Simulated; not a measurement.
## Ta2Be: frozen-core PAW against all-electron methods

```yaml
crystal:
  lattice:
    - [-3.00945, 3.00945, 2.45116]
    - [3.00945, -3.00945, 2.45116]
    - [3.00945, 3.00945, -2.45116]
  atoms:
    - { symbol: Ta, position: [0.83980, 0.66020, 0.50000] }
    - { symbol: Ta, position: [0.66020, 0.16020, 0.82040] }
    - { symbol: Ta, position: [0.33980, 0.83980, 0.17960] }
    - { symbol: Ta, position: [0.16020, 0.33980, 0.50000] }
    - { symbol: Be, position: [0.25000, 0.25000, 0.00000] }
    - { symbol: Be, position: [0.75000, 0.75000, 0.00000] }
```

Atom numbers follow the list: Ta1, Ta2, Ta3, Ta4, Be5, Be6.

The cell is the one relaxed in the Materials Project (mp-11278), not relaxed further here; entries there can be hypothetical.

No spin–orbit coupling, which matters for the heavy atoms here.

Methods: DFT, PBE, PAW with the program's default frozen-core files, scalar-relativistic; DFT, PBE, all-electron LAPW, scalar-relativistic.

For PAW: a Γ-centred 7×7×7 k mesh, Fermi–Dirac smearing of 0.05 eV, cutoff 420 eV, no spin polarisation. LAPW targets a basis error of 1 meV/atom. The runs share mesh, smearing and spin set-up. Plane-wave (PAW) pressures include the program's estimate of the Pulay term.

Stress and pressure are positive in compression.

Levels count from the Fermi level.

PAW results:

```tsv
quantity	PAW
pressure (GPa)	1.26
force on Ta1, x (eV/Å)	0.081
highest filled level at X (eV)	-0.204
lowest empty level at X (eV)	1.058
highest filled level at M (eV)	-0.049
lowest empty level at M (eV)	0.550
```

Task: What does all-electron LAPW give for the same quantities?

Result: 
```json
{"quantity": "pressure (GPa)", "LAPW": "1.24"}
{"quantity": "force on Ta1, x (eV/Å)", "LAPW": "0.081"}
{"quantity": "highest filled level at X (eV)", "LAPW": "-0.202"}
{"quantity": "lowest empty level at X (eV)", "LAPW": "1.055"}
{"quantity": "highest filled level at M (eV)", "LAPW": "-0.045"}
{"quantity": "lowest empty level at M (eV)", "LAPW": "0.547"}
```

Time and hardware: of two timed runs behind this (inputs of 6 atoms), the shorter took 43 s of wall time and the longer 4.7 min, on 2 threads of Arm Neoverse V1. Launch command: `dft run input.yaml --threads 2 --pin off --max-ram 6144MiB --backend cpu --events-out ev --progress --plain --runs-dir out`. The hosts were shared, so the times are rough. The program was a development build.
